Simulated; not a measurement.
TeO₂ (P4_32_12) from a database structure at its r2SCAN geometry, run at 2 levels of theory. Calculated for a static, non-magnetic cell.

The PBE+SOC input:
```yaml
crystal:
  lattice:
    - [4.8445139435, 0.0, 0.0]
    - [0.0, 4.8445139435, 0.0]
    - [0.0, 0.0, 7.7039250967]
  atoms:
    - { symbol: Te, position: [0.0299135308, 0.0299135308, 0.0] }
    - { symbol: Te, position: [0.4700864692, 0.5299135308, 0.75] }
    - { symbol: Te, position: [0.5299135308, 0.4700864692, 0.25] }
    - { symbol: Te, position: [0.9700864692, 0.9700864692, 0.5] }
    - { symbol: O, position: [0.2619249702, 0.1389132727, 0.184000001] }
    - { symbol: O, position: [0.3610867273, 0.7619249702, 0.934000001] }
    - { symbol: O, position: [0.6389132727, 0.2380750298, 0.434000001] }
    - { symbol: O, position: [0.7619249702, 0.3610867273, 0.065999999] }
    - { symbol: O, position: [0.2380750298, 0.6389132727, 0.565999999] }
    - { symbol: O, position: [0.7380750298, 0.8610867273, 0.684000001] }
    - { symbol: O, position: [0.1389132727, 0.2619249702, 0.815999999] }
    - { symbol: O, position: [0.8610867273, 0.7380750298, 0.315999999] }
kpoints:
  mp_grid: { grid: [6, 6, 4] }
  band_path:
    path:
      - [0.0, 0.0, 0.0]
      - [0.0, 0.5, 0.0]
      - [0.5, 0.5, 0.0]
      - [0.0, 0.0, 0.5]
      - [0.0, 0.5, 0.5]
      - [0.5, 0.5, 0.5]
      - [0.0, 0.348958, 0.0]
      - [0.25, 0.25, 0.0]
    npoints: 1
hamiltonian:
  xc: pbe
scf:
  occupations: { method: fixed }
  n_extra_bands: 14
magnetization:
  noncollinear: true
  spin_orbit: true
output:
  forces: true
  stress: true
  eigenvalues: true
```

Main results, then, where recorded, the levels near the gap in eV from the Fermi energy (columns number the bands from 0), one row a point of the path (Γ, X, M, Z, R, A, Γ–X (0.70), M–Γ (0.50)):
```
Crystal: 12 atoms, lattice volume = 180.806 Å³
Symmetry: 8 space group operations + 8 with time reversal
Magnetic group: BNS 96.144 (UNI 804)
```
```
Basis set: ecut = 420 eV, 3533 PW (Γ)
Bands: 126, of which v1, the nominal top of the filled ones, is band 112 counted from 1 (111 counted from 0)
k-points: 30 of 144 (time reversal used)
Free energy (F): -32461.798646 eV
Fermi energy:    7.753893 eV
--- Forces (eV/Å), atoms counted from 1 ---
  atom   1  Te    -0.47806    -0.47806      0.00000
  atom   2  Te      0.47806    -0.47806      0.00000
  atom   3  Te    -0.47806      0.47806      0.00000
  atom   4  Te      0.47806      0.47806      0.00000
  atom   5  O       0.14980    -0.04750      0.41030
  atom   6  O       0.04750      0.14980      0.41030
  atom   7  O     -0.04750    -0.14980      0.41030
  atom   8  O       0.14980      0.04750    -0.41030
  atom   9  O     -0.14980    -0.04750    -0.41030
  atom  10  O     -0.14980      0.04750      0.41030
  atom  11  O     -0.04750      0.14980    -0.41030
  atom  12  O       0.04750    -0.14980    -0.41030
--- Stress (GPa, compression-positive) ---
        5.443907       0.000000       0.000000
        0.000000       5.443907       0.000000
        0.000000       0.000000       5.857605
  P = ⅓ Tr σ = 5.5818 GPa (55.818 kbar)
```

With PBE+SOC the valence top lies at Γ–X (0.70 of the way from Γ) and the conduction bottom at M–Γ (0.50 of the way from M), 2.96 eV higher; the smallest vertical gap, at k = (1/6, 1/3, 0), is 3.01 eV.

Question: Another run on the same cell gave
```
Basis set: ecut = 420 eV, 3533 PW (Γ)
Bands: 63, of which v1, the nominal top of the filled ones, is band 56 counted from 1 (55 counted from 0)
k-points: 12 of 32
hybrid outer 1: dexx = +5.981e-2 eV, tail = 3.92e-4 eV
hybrid outer 2: dexx = +7.145e-6 eV, tail = 8.06e-8 eV, Δε = 1.95e-3 eV, ΔF = 1.53e-2 eV/Å
hybrid outer 3: dexx = +2.856e-9 eV, tail = 1.77e-9 eV, Δε = 4.17e-5 eV, ΔF = 7.68e-5 eV/Å
Free energy (F): -32465.886526 eV
Fermi energy:    6.920267 eV
--- Forces (eV/Å), atoms counted from 1 ---
  atom   1  Te      0.32998      0.32998      0.00000
  atom   2  Te    -0.32998      0.32998      0.00000
  atom   3  Te      0.32998    -0.32998      0.00000
  atom   4  Te    -0.32998    -0.32998      0.00000
  atom   5  O     -0.12150      0.05618    -0.17561
  atom   6  O     -0.05618    -0.12150    -0.17561
  atom   7  O       0.05618      0.12150    -0.17561
  atom   8  O     -0.12150    -0.05618      0.17561
  atom   9  O       0.12150      0.05618      0.17561
  atom  10  O       0.12150    -0.05618    -0.17561
  atom  11  O       0.05618    -0.12150      0.17561
  atom  12  O     -0.05618      0.12150      0.17561
--- Stress (GPa, compression-positive) ---
       -1.269967       0.000000       0.000000
        0.000000      -1.269967       0.000000
        0.000000       0.000000      -2.042026
  P = ⅓ Tr σ = -1.5273 GPa (-15.273 kbar)
```
```tsv
band_53	band_54	band_55	band_56	band_57	band_58
-1.120	-1.120	-0.176	4.430	5.652	5.730
-1.021	-0.154	-0.154	4.591	4.591	5.721
-1.343	-0.382	-0.382	4.803	4.803	5.812
-0.981	-0.442	-0.442	5.132	5.132	5.966
-0.754	-0.415	-0.415	4.979	4.979	4.987
-0.835	-0.835	-0.835	5.384	5.384	5.384
-0.867	-0.530	0.023	4.456	4.862	5.448
-0.720	-0.433	-0.040	4.183	5.414	5.461
```
Which level of theory gave it?

Answer: It is HSE06, judged by the exchange loop and the size of the gap (a near hybrid could fit too), on 4×4×2; the blocks that differ from the first input, but for the band path:
```yaml
kpoints:
  mp_grid: { grid: [4, 4, 2] }
hamiltonian:
  xc: hse06
scf:
  occupations: { method: fixed }
  n_extra_bands: 7
```
(magnetization left out)
The HSE06 gap is indirect, 4.16 eV (Γ–X (0.70 of the way from Γ) to M–Γ (0.50 of the way from M)), below the direct gap of 4.22 eV at M–Γ (0.50 of the way from M). With the atoms held, the mean pressure is -1.5 GPa (compression positive). The stress of a hybrid is loosely converged here.

The hybrids run on coarser meshes, which limits their stresses and small splittings of levels.

Totals of different functionals, or with and without spin-orbit coupling, can't be compared.

Only the levels marked +SOC include spin-orbit coupling.

Run times: 5 timed runs behind this (inputs of 12 atoms) needed 12 to 62 s of wall time each (median 16 s), on one NVIDIA H100 GPU, with 2 threads of AMD EPYC 7R13 (Zen 3). Of these: PBE band structure, 12 s; PBE relaxation, 16 s; r2SCAN relaxation, 18 s; HSE06 single point, 62 s. The times give a sense of scale, and aren't a controlled comparison. The hosts were shared, and the program was a development build.
